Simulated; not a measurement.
SbPt7: computed properties

Method: DFT PBE, scalar-relativistic, plane waves, PAW.

Cutoff 420 eV; k points 8×8×8 on the computed 8-atom cell (Γ-centred); Gaussian smearing, width 0.10 eV; no spin polarisation.

The structure is relaxed at this level of theory with its symmetry kept. Whether it is the stable form of this composition wasn't checked.

Space group Fm-3m (No. 225). a = 8.050 Å, b = 8.050 Å, c = 8.050 Å, α = 90.00°, β = 90.00°, γ = 90.00°
```csv
atom,site,symmetry,x,y,z
Sb,4a,m-3m,0.0000,0.0000,0.0000
Pt,4b,m-3m,0.5000,0.0000,0.0000
Pt,24d,m.mm,0.7500,0.0000,0.7500
```

| Item | Value |
| --- | --- |
| Space group | Fm-3m (No. 225) |
| Volume per atom | 16.30 Å³ |
| Formation energy from the elements' standard states (uncorrected) | -0.094 eV/atom |
| Kohn–Sham band gap | none (metal) |
| Density of states at the Fermi level | 12.11 states/eV per cell |
| Löwdin character within 0.5 eV of the Fermi level | Pt 5d 89 % |
| Bulk modulus | 217 GPa |
| Its pressure derivative | 5.5 |
| Bader charges (e) | Sb (1 in the cell) 1.11, Pt (1 in the cell) -0.04, Pt (6 in the cell) -0.18 |

Spin-orbit coupling is left out, which matters for the bands of heavy elements.

Timing: 11 of the runs behind this needed 4.2 to 86 s of wall time each (median 9.8 s), on 1 to 2 threads of Intel Xeon Platinum 8259CL (Skylake/Cascade Lake), where recorded. Some hosts were shared with other jobs. The program was a development build.
